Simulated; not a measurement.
**Choice of functional: ZrPt**

```
CELL_PARAMETERS angstrom
3.36011 0.00000 0.00000
0.00000 3.36011 0.00000
0.00000 0.00000 3.36011
ATOMIC_POSITIONS crystal
Zr 0.50000 0.50000 0.50000
Pt 0.00000 0.00000 0.00000
```

Atoms are numbered in the order listed.

Structure from Materials Project entry mp-11554 (possibly hypothetical), not relaxed further.

Spin–orbit coupling is left out, though it moves levels of the heavy atoms by tenths of an eV or more.

One fixed cell is solved with several functionals by LAPW (all electrons), scalar-relativistically. A positive pressure means that the functional wants a larger cell.

Numerical set-up: a Γ-centred 10×10×10 k mesh, Fermi–Dirac smearing of 0.05 eV, basis error target 1 meV/atom, no spin polarisation.

```tsv
setting	P (GPa)	lowest level at Γ above −25 eV, from the valence-band top or, without a gap, the Fermi level (eV)
PBE	-0.81	-8.07
LDA	-10.57	-8.09
PBEsol	-6.89	-8.10
r²SCAN	-2.87	-8.56
```

Cost: 4 timed runs behind this (inputs of 2 atoms) took 31 to 40 s of wall time each, on one thread of Arm Neoverse V2 (where recorded). Some hosts were shared, so the times are rough. The program was a development build.
